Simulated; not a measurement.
# SiC: a run for elastic constants

The task is a run for elastic constants on SiC. The structure is shown as the input types it.

Computed with an electronic-structure code (DFT, PBEsol, PAW with the program's default frozen-core files, scalar-relativistic; elastic constants from stresses of strained cells, unless a step's input says otherwise).

2 further runs of the same task are left out: 1 that didn't finish, 1 set aside as unsound or not needed.

## Step 1: The system as given

It takes space group P6_3mc (No. 186, hexagonal). Conventional cell: a = 3.034 Å, b = 3.034 Å, c = 4.977 Å, α = 90.00°, β = 90.00°, γ = 120.00°. Si (site symmetry 3m) has 4 C at 1.86 to 1.87 Å as nearest neighbours. C (site symmetry 3m) is surrounded by 4 Si at 1.86 to 1.87 Å.

As a file:

```
Si C
1.0
     3.03415    0.00000    0.00000
    -1.51708    2.62765    0.00000
     0.00000    0.00000    4.97700
Si C
2 2
Cartesian
  0.0000 1.7518 0.0229
  1.5171 0.8759 2.5114
  0.0000 1.7518 1.8933
  1.5171 0.8759 4.3818
```

## Step 2: The run

Contents of input.yaml:

```yaml
crystal:
  lattice:
    - [3.03415409824, 0.0, 0.0]
    - [-1.51707704912, 2.62765452808, 0.0]
    - [0.0, 0.0, 4.97699829696]
  atoms:
    - { symbol: Si, position: [0.333333333333, 0.666666666667, 0.004599268827] }
    - { symbol: Si, position: [0.666666666667, 0.333333333333, 0.504599268827] }
    - { symbol: C, position: [0.333333333333, 0.666666666667, 0.380400731173] }
    - { symbol: C, position: [0.666666666667, 0.333333333333, 0.880400731173] }
kpoints:
  mp_grid: { grid: [8, 8, 6] }
scf:
  max_iter: 80
hamiltonian:
  xc: pbesol
  pseudopotentials: { kind: paw }
elastic:
  mode: relaxed_ion
  stencil: two_point
  amplitude: 0.003
```

Launch:

```sh
> dft run input.yaml --threads 2 --pin off --max-ram 5120MiB --backend cpu --events-out ev --progress --plain --runs-dir out
```

What it wrote:

```text
Error: YAML parse error: `scf.occupations.method` is required: fixed only where the cell keeps a band gap throughout the run, explicit beside scf.occupations.values (under evaluate: without them), else a smearing such as fermi_dirac (scf.occupations.width is optional; its entry in the input reference gives the default)
```

Wall time 0.02 s (2 threads of Arm Neoverse V1, shared host); peak memory 0.022 GiB.

## Step 3: What went wrong

Nothing was computed: the input was turned down at the start. Its message: «`scf.occupations.method` is required: fixed only where the cell keeps a band gap throughout the run, explicit beside scf.occupations.values (under evaluate: without them) ...»

In the input, scf.occupations.method is missing. The input leaves out something that has no default.

Fix: set scf.occupations.method to fixed.

## Step 4: The mended run

Besides the cure, the input differs in scf.max_iter.

Changes to input.yaml since step 2:

```diff
@@ -13,3 +13,3 @@
 scf:
-  max_iter: 80
+  occupations: { method: fixed }
 hamiltonian:
```

Launch:

```sh
> dft run input.yaml --threads 2 --pin off --max-ram 5120MiB --backend cpu --events-out ev --progress --plain --runs-dir out
```

From the output:

```text
[...]
Basis set: ecut = 420 eV, 785 PW (Γ), exchange–correlation on 48×48×72 points (8 copies of the dense FFT grid, shifted against one another)
[...]
k-points: 40 of 384 (time reversal used)
[...]
SCF iter   1: F=—  HF=-1737.362205 eV  |F-HF|=—  |Δ(HF+E_count)|=         —  Δρ=8.26e-3  dr2=3.22e-2  ethr=1.77e-3  ⟨swp⟩=4.3  Hψ=2777  notcnv=0  defer=76
preconditioner: auto → none  [insulator: Δε(μ)=2.212 eV  Ē_g=12.101 eV  n_scr=2 (ndim 8)  ℏωp=23.6 eV  f_vac=0.000  ε∞_Penn≈4.8]
SCF iter   2: F=—  HF=-1737.353037 eV  |F-HF|=—  |Δ(HF+E_count)|=   9.17e-3  Δρ=2.21e-3  dr2=1.42e-3  ethr=2.01e-4  ⟨swp⟩=2.8  Hψ=1156  notcnv=0  defer=79
[...]
relax step   1: F+E_penalty+E_count = -1737.35262135 eV  Δ(F+E_penalty+E_count) = +0.000e0 eV  max|allowed force component| = 8.281e-4 eV/Å  Δτ_max = 0.0000 Å  (8 SCF iters, accepted)
[...]
relax step   2: F+E_penalty+E_count = -1737.35262138 eV  Δ(F+E_penalty+E_count) = -2.009e-8 eV  max|allowed force component| = 5.388e-4 eV/Å  Δτ_max = 0.0000 Å  (6 SCF iters, accepted)
[...]
relax step   3: F+E_penalty+E_count = -1737.35262139 eV  Δ(F+E_penalty+E_count) = -1.476e-8 eV  max|allowed force component| = 2.100e-7 eV/Å  Δτ_max = 0.0000 Å  (6 SCF iters, accepted)
[...]
Basis set: ecut = 420 eV, 761 PW (Γ), exchange–correlation on 48×48×72 points (8 copies of the dense FFT grid, shifted against one another)
[...]
k-points: 84 of 384 (time reversal used)
[...]
relax step   1: F+E_penalty+E_count = -1737.34446549 eV  Δ(F+E_penalty+E_count) = +0.000e0 eV  max|allowed force component| = 3.555e-2 eV/Å  Δτ_max = 0.0000 Å  (8 SCF iters, accepted)
[...]
relax step   2: F+E_penalty+E_count = -1737.34454042 eV  Δ(F+E_penalty+E_count) = -7.493e-5 eV  max|allowed force component| = 9.662e-3 eV/Å  Δτ_max = 0.0016 Å  (7 SCF iters, accepted)
[...]
relax step   3: F+E_penalty+E_count = -1737.34454447 eV  Δ(F+E_penalty+E_count) = -4.050e-6 eV  max|allowed force component| = 4.034e-4 eV/Å  Δτ_max = 0.0003 Å  (7 SCF iters, accepted)
[...]
relax step   1: F+E_penalty+E_count = -1737.35240803 eV  Δ(F+E_penalty+E_count) = +0.000e0 eV  max|allowed force component| = 2.210e-2 eV/Å  Δτ_max = 0.0000 Å  (9 SCF iters, accepted)
[...]
relax step   4: F+E_penalty+E_count = -1737.35243066 eV  Δ(F+E_penalty+E_count) = -7.167e-10 eV  max|allowed force component| = 1.126e-5 eV/Å  Δτ_max = 0.0000 Å  (7 SCF iters, accepted)
[...]
SCF iter   9: F=—  HF=-1737.352431 eV  |F-HF|=—  |Δ(HF+E_count)|=    0.00e0  Δρ=2.87e-8  dr2=1.59e-13  ethr=6.05e-15 (applied; sched 1.00e-12)  ⟨swp⟩=1.1  Hψ=1422  notcnv=0
SCF iter  10: F=-1737.352431 eV  HF=-1737.352431 eV  |F-HF|=0.00e0  |Δ(HF+E_count)|=    0.00e0  Δρ=5.68e-10  dr2=1.72e-16  ethr=1.00e-12  ⟨swp⟩=4.0  Hψ=4539  notcnv=0
[...]
SCF converged after 9 iterations
Free energy (F): -1737.352621 eV
[...]
E sigma→0 (E₀):  -1737.352621 eV
Fermi energy:    10.106796 eV
[...]
  P = ⅓ Tr σ = 9.9990 GPa (99.990 kbar)
[...]
```

Run time: 56 s. Hardware: 2 threads of Arm Neoverse V1, shared host; peak memory 0.37 GiB.

## Step 5: What came out

```
                           quantity                     value
                          first try                   refused
                              cause  required setting missing
                         second try                 converged
energy (zero set by the potentials)             -1737.3526 eV
```

What this shows: The second try converges.
